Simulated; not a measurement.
Runs of the program on Ga2AsP. The structure is trigonal, space group R3m (No. 160). The conventional cell has a = 3.930 Å, b = 3.930 Å, c = 19.252 Å, α = 90.00°, β = 90.00°, γ = 120.00°. As (site symmetry 3m) has 4 Ga at 2.42 to 2.45 Å as nearest neighbours. Ga (site symmetry 3m) is surrounded by 1 P at 2.36 Å and 3 As at 2.42 Å. Ga (site symmetry 3m) has 3 P at 2.39 Å and 1 As at 2.45 Å as nearest neighbours. P (site symmetry 3m) is surrounded by 4 Ga at 2.36 to 2.39 Å. The cell comes from a database or a generator and needn't be the stable form of this composition.

| task | level | potentials or basis | k mesh | cutoff (eV) | smearing | basis error allowed | gap on the mesh (eV) | pressure (GPa) | largest force (eV/Å) |
| --- | --- | --- | --- | --- | --- | --- | --- | --- | --- |
| band structure | PBEsol | all-electron LAPW, scalar-relativistic | 8 × 8 × 8 | 299 | fermi-dirac 0.05 eV | 0.002 eV/atom | 0.93 | -0.4 | 0.02 |
| dielectric tensor | PBEsol | all-electron PAW datasets made for the crystal | 8 × 8 × 8 | 270 | fixed | - | 0.93 | - | - |
| phonons | PBEsol | all-electron LAPW, scalar-relativistic | 8 × 8 × 8 | 323 | fermi-dirac 0.05 eV | 0.002 eV/atom | 0.93 | - | 0.02 |
| band structure | r2SCAN | all-electron LAPW, scalar-relativistic | 8 × 8 × 8 | 299 | fermi-dirac 0.05 eV | 0.002 eV/atom | 1.46 | 0.1 | 0.02 |
| single point | PBEsol | all-electron LAPW, scalar-relativistic | 5 × 5 × 5 | 299 | fermi-dirac 0.03 eV | 0.002 eV/atom | (a) | -0.4 | 0.02 |

Alike in all rows: no spin polarisation; cell as given.

Task: Fill in the values left out.

Result: (a) 0.92.

Caveats: the program listed the state as in doubt (some runs); an odd mesh through Γ misses points on the zone boundary, where band edges often lie (some runs).

A k mesh can miss the band edges, and the runs leave out spin-orbit coupling on As, Ga.

Not every run made on this cell is shown here.

Run times: 5 timed runs behind this took 22 s to 20 min of wall time each (median 70 s), on 2 threads of Arm Neoverse V1 or Intel Xeon Platinum 8259CL (Skylake/Cascade Lake). Of these: PBEsol single point (4 atoms), 22 s; PBEsol band structure (4 atoms), 62 s; r2SCAN band structure (4 atoms), 70 s; PBEsol phonon run, 20 min. Launch command of the longest: `dft run input.yaml --threads 2 --pin off --max-ram 8192MiB --backend cpu --events-out ev --progress --plain --runs-dir out`. Each time covers all that its run computed. The hosts were shared with other jobs. The program was a development build.
